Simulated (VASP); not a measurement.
GaSn3:

```
Sn Ga
1.0
    -2.27240    2.27240    4.91073
     2.27240   -2.27240    4.91073
     2.27240    2.27240   -4.91073
Sn Ga
3 1
Direct
  0.50000 0.50000 0.00000
  0.25000 0.75000 0.50000
  0.75000 0.25000 0.50000
  0.00000 0.00000 0.00000
```

The cell comes from a database or a generator and needn't be the stable form of this composition.

```yaml
Program: VASP 6.6.1
Task: relaxation of cell and atoms
Functional: PBEsol
Potentials_or_basis: VASP PAW PBE potentials, release 64 (Sn_d, Ga_d)
Cutoff: 600 eV
k_mesh: 6 × 6 × 6
Occupations: fermi-dirac, width 0.05 eV
Spin: no spin polarisation
```

At the start: pressure -1.3 GPa; volume 25.36 Å³/atom.

**Question.** How do energy, volume and symmetry change on relaxing?

**Answer.** Over 10 steps the energy falls by 9.9 meV/atom and the volume is 24.68 Å³/atom (-2.7 %); space group I4/mmm (No. 139, to 0.05 Å).

The path:
```tsv
step	energy change (eV)	largest force (eV/Å)	pressure (GPa)	volume (Å³)
1	0.0000	0.0000	-1.31	101.43
2	-0.0189	0.0000	0.21	98.41
3	-0.0192	0.0000	0.41	98.07
4	-0.0286	0.0000	0.46	97.99
5	-0.0371	0.0000	0.48	97.85
6	-0.0200	0.0000	0.97	97.45
7	-0.0380	0.0000	0.55	97.77
8	-0.0381	0.0000	0.53	97.79
9	-0.0387	0.0000	-0.40	99.43
10	-0.0396	0.0000	0.00	98.72
```

Final structure:
```xyz
4
Lattice="-2.2054 2.2054 5.0744 2.2054 -2.2054 5.0744 2.2054 2.2054 -5.0744" Properties=species:S:1:pos:R:3 pbc="T T T"
Sn    0.0000    0.0000    5.0744
Sn    2.2054    0.0000    2.5372
Sn    0.0000    2.2054    2.5372
Ga    0.0000    0.0000    0.0000
```

Caveat: the PAW data sets were made with another functional, which shifts forces and pressure a little.

Cost: the PBEsol cell relaxation behind this (4 atoms in its input) needed 37 min (wall time) on one MPI rank of Intel Xeon Platinum 8375C (Ice Lake). Command: `mpirun -np 1 vasp_std > vasp.out`. The host was shared with other jobs, which can slow a run.
